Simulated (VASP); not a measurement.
Write the native input for VASP 6.6.1 that does the following.

```
Task                   : band structure
Functional             : PBEsol
Potentials or basis    : VASP PAW PBE potentials, release 64 (Cu, Cl)
Cutoff                 : 520 eV
k mesh                 : 8 × 8 × 4
Occupations            : gaussian, width 0.02 eV
Spin                   : no spin polarisation
Ladder                 : free
Further INCAR settings : ALGO = Normal; EDIFF = 1e-06; NBANDS = 26
```

Crystal: CuCl.

```
Cu Cl
1.0
     3.91000    0.00000    0.00000
    -1.95500    3.38616    0.00000
     0.00000    0.00000    6.42000
Cu Cl
2 2
Direct
  0.66667 0.33333 0.50000
  0.33333 0.66667 0.00000
  0.66667 0.33333 0.88500
  0.33333 0.66667 0.38500
```

The input as run:

POSCAR

```
CuCl
1.0
    3.9100000000      0.0000000000      0.0000000000
   -1.9550000000      3.3861593288      0.0000000000
    0.0000000000      0.0000000000      6.4200000000
Cu Cl
2 2
Direct
    0.6666666667      0.3333333333      0.5000000000
    0.3333333333      0.6666666667      0.0000000000
    0.6666666667      0.3333333333      0.8850000000
    0.3333333333      0.6666666667      0.3850000000
```

INCAR.step1

```
PREC = Accurate
ENCUT = 520
EDIFF = 1E-6
ISMEAR = 0
SIGMA = 0.02
LREAL = False
LASPH = True
NELM = 100
ALGO = Normal
ISIF = 2
LWAVE = False
LCHARG = True
LMAXMIX = 4
GGA = PS
NBANDS = 26
```

KPOINTS.step1

```
regular mesh
0
Gamma
  8 8 4
```

INCAR.step2

```
PREC = Accurate
ENCUT = 520
EDIFF = 1E-6
ISMEAR = 0
SIGMA = 0.05
LREAL = False
LASPH = True
NELM = 100
ALGO = Normal
ISIF = 2
LWAVE = False
LCHARG = False
LMAXMIX = 4
GGA = PS
NBANDS = 26
ICHARG = 11
```

KPOINTS.step2

```
path GMKGALHA,LM,KH
20
line-mode
reciprocal
 0.0000000000  0.0000000000  0.0000000000  G
 0.5000000000  0.0000000000  0.0000000000  M

 0.5000000000  0.0000000000  0.0000000000  M
 0.3333333333  0.3333333333  0.0000000000  K

 0.3333333333  0.3333333333  0.0000000000  K
 0.0000000000  0.0000000000  0.0000000000  G

 0.0000000000  0.0000000000  0.0000000000  G
 0.0000000000  0.0000000000  0.5000000000  A

 0.0000000000  0.0000000000  0.5000000000  A
 0.5000000000  0.0000000000  0.5000000000  L

 0.5000000000  0.0000000000  0.5000000000  L
 0.3333333333  0.3333333333  0.5000000000  H

 0.3333333333  0.3333333333  0.5000000000  H
 0.0000000000  0.0000000000  0.5000000000  A

 0.5000000000  0.0000000000  0.5000000000  L
 0.5000000000  0.0000000000  0.0000000000  M

 0.3333333333  0.3333333333  0.0000000000  K
 0.3333333333  0.3333333333  0.5000000000  H
```

Potentials or basis: VASP PAW PBE potentials, release 64 (Cu, Cl).

Run with:

```sh
$ cat potpaw_PBE.64/Cu/POTCAR potpaw_PBE.64/Cl/POTCAR > POTCAR
$ cp INCAR.step1 INCAR
$ cp KPOINTS.step1 KPOINTS
$ mpirun -np 1 vasp_std > vasp.out
$ cp INCAR.step2 INCAR
$ cp KPOINTS.step2 KPOINTS
$ mpirun -np 1 vasp_std > vasp.out
```

It gave:

| Property | Result |
| --- | --- |
| Band gap on the k mesh | 0.33 eV, direct |
| Band gap along the path | 0.33 eV, direct |

Caveat: the log is that of the step along the path at fixed density, whose energy, stress, charges and moments have no meaning.

It took 4.2 min on 1 thread of Intel(R) Xeon(R) Platinum 8488C (Sapphire Rapids), with other jobs on the host, peak memory 0.42 GiB.
